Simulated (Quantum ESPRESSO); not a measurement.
The system is LiO.

```xyz
2
Lattice="2.6716 0.0000 0.0000 0.0000 2.6716 0.0000 0.0000 0.0000 2.1319" Properties=species:S:1:pos:R:3 pbc="T T T"
O     1.3358    1.3358    1.0659
Li    0.0000    0.0000    0.0000
```

The cell comes from a database or a generator and needn't be the stable form of this composition.

| Property | Result |
| --- | --- |
| Program | Quantum ESPRESSO 7.5 |
| Task | single point |
| Functional | PBE |
| Potentials or basis | SSSP 1.3 efficiency PBE |
| Cutoff | 748 eV |
| Density cutoff | 5987 eV |
| k mesh | 10 × 10 × 12 |
| Occupations | fermi-dirac, width 0.05 eV |
| Spin | no spin polarisation |

On this cell: pressure -1.7 GPa; largest force under 0.003 eV/Å; band gap on the k mesh none (metal or under the smearing width).

The same run follows on a disturbed copy (atoms moved at random, drawn with an rms of 0.05 Å):

```
O Li
1.0
     2.67161    0.00000    0.00000
     0.00000    2.67161    0.00000
     0.00000    0.00000    2.13188
O Li
1 1
Direct
  0.50258 0.48700 0.49423
  0.01446 0.01639 0.98202
```

Problem. What does the disturbed cell give?

Solution. The energy (extrapolated to zero smearing) moves by +2.7 meV/atom; pressure -1.3 GPa; largest force 0.125 eV/Å; band gap on the k mesh none (metal or under the smearing width).

Forces on the atoms (eV/Å):
```
O    0.048  0.112 -0.025
Li  -0.048 -0.112  0.025
```

Stress tensor (GPa, compression positive):
```
 0.56  0.31 -0.06
 0.31  0.40 -0.14
-0.06 -0.14 -4.98
```

Caveats: an odd number of electrons without spin polarisation forces a metal; a magnetic or distorted state may lie lower.

Of two timed runs behind this (PBE single point; inputs of 2 atoms), the shorter took 11 s of wall time and the longer 38 s, on one thread of Arm Neoverse V2. Launch command of the longer: `OMP_NUM_THREADS=1 pw.x -in pw.in > pw.out`. The hosts were shared with other jobs.
